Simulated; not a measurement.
## CdO2: the effect of functional

Crystal: CdO2.

```
Cd O
1.0
     3.45290    0.00000    0.00000
    -1.72645    2.99030    0.00000
     0.00000    0.00000    4.12024
Cd O
1 2
Cartesian
  0.0000 0.0000 0.0000
  0.0000 1.9935 1.0062
  1.7264 0.9968 3.1140
```

The cell comes from a database or a generator and needn't be the stable form of this composition.

The cell isn't the ideal one: volume scaled by 0.98.

Alike in all runs:

| Item | Value |
| --- | --- |
| Program | unnamed code |
| Task | single point |
| Potentials or basis | all-electron LAPW, scalar-relativistic |
| Basis error allowed | 0.002 eV/atom |
| k mesh | 9 × 9 × 7 |
| Occupations | fermi-dirac, width 0.05 eV |
| Spin | no spin polarisation |

**Question.** One run gave: pressure -13.7 GPa; largest force 0.39 eV/Å. Which functional did it use?
A. LDA
B. PBEsol
C. r2SCAN

**Answer.** A.

```csv
functional,cutoff,pressure (GPa),largest force (eV/Å)
LDA,315 eV (chosen from the basis error),-13.7,0.39
PBEsol,316 eV (chosen from the basis error),-9.3,0.21
r2SCAN,316 eV (chosen from the basis error),-8.4,0.15
```

Wall-clock times with 3 atoms in the input: PBEsol single point, 10 s; LDA single point, 11 s; r2SCAN single point, 15 s. They ran on 2 threads of Intel Xeon Platinum 8488C (Sapphire Rapids). The times give a sense of scale, and aren't a controlled comparison. The hosts were shared, so the times are rough. The program was a development build.
